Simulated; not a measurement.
YS under pressure

Level of theory: DFT r2SCAN, scalar-relativistic, plane waves, PAW. (500 eV cutoff, 14×14×14 k-mesh, Gaussian smearing of 0.10 eV, no spin polarisation)

Reference structure (relaxed):

```
CELL_PARAMETERS angstrom
0.00000 2.76310 2.76310
2.76310 0.00000 2.76310
2.76310 2.76310 0.00000
ATOMIC_POSITIONS crystal
Y 0.50000 0.50000 0.50000
S 0.00000 0.00000 0.00000
```

Cell and atoms are relaxed at each pressure within the symmetry of the start, at zero temperature, so transitions that lower the symmetry aren't seen. The k-mesh given is that at zero pressure and may differ at others. a, b and c are the lengths of the cell vectors above.

A cell with an odd number of electrons and no spin polarisation is a metal by construction and may be lower with spin.

Pressures computed: -1, 1, 4, 12, 25, 50, 90 GPa.

Question: At which pressure does the cell have a = 3.859, b = 3.859 and c = 3.859 Å?

Answer: About 4 GPa, where V/V0 = 0.963.

Cost: 8 of the runs behind this (inputs of 2 atoms) needed 12 to 38 s of wall time each (median 21 s), on one thread of Arm Neoverse V1 or Arm Neoverse V2. Among them: r2SCAN cell relaxation, 38 s. The hosts were shared, and the program was a development build.
